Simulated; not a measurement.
## Zone-centre modes in MgZrN2

These are results of DFT PBE, scalar-relativistic, plane waves, PAW, not measurements. Settings: plane waves to 420 eV, k-mesh 8×8×8 (Γ-centred), Gaussian smearing 0.05 eV. No spin polarisation.

Reference structure (relaxed at this level; it needn't be the usual structure):

```
CELL_PARAMETERS angstrom
-2.23737 2.23737 4.62585
2.23737 -2.23737 4.62585
2.23737 2.23737 -4.62585
ATOMIC_POSITIONS crystal
Mg 0.50000 0.50000 0.00000
Mg 0.25000 0.75000 0.50000
Zr 0.75000 0.25000 0.50000
Zr 0.00000 0.00000 0.00000
N 0.51007 0.01007 0.50000
N 0.23993 0.23993 0.00000
N 0.98993 0.48993 0.50000
N 0.76007 0.76007 0.00000
```

Harmonic modes by finite displacements of 0.02 Å, without the LO–TO term.

**Question.** At this geometry, is the structure stable against these modes?

**Answer.** Yes: no mode is imaginary beyond 10 cm⁻¹, and only the three translations lie near zero.

**Question.** List the wavenumbers in cm⁻¹.

**Answer.** 0, 0, 0, 164, 164, 194, 206, 206, 229, 279, 305, 305, 315, 347, 347, 375, 375, 490, 490, 498, 498, 501, 516, 533.

Cost: 1 run of about 7 core-minutes, on Intel Xeon Platinum 8175M (Skylake/Cascade Lake) (shared hosts).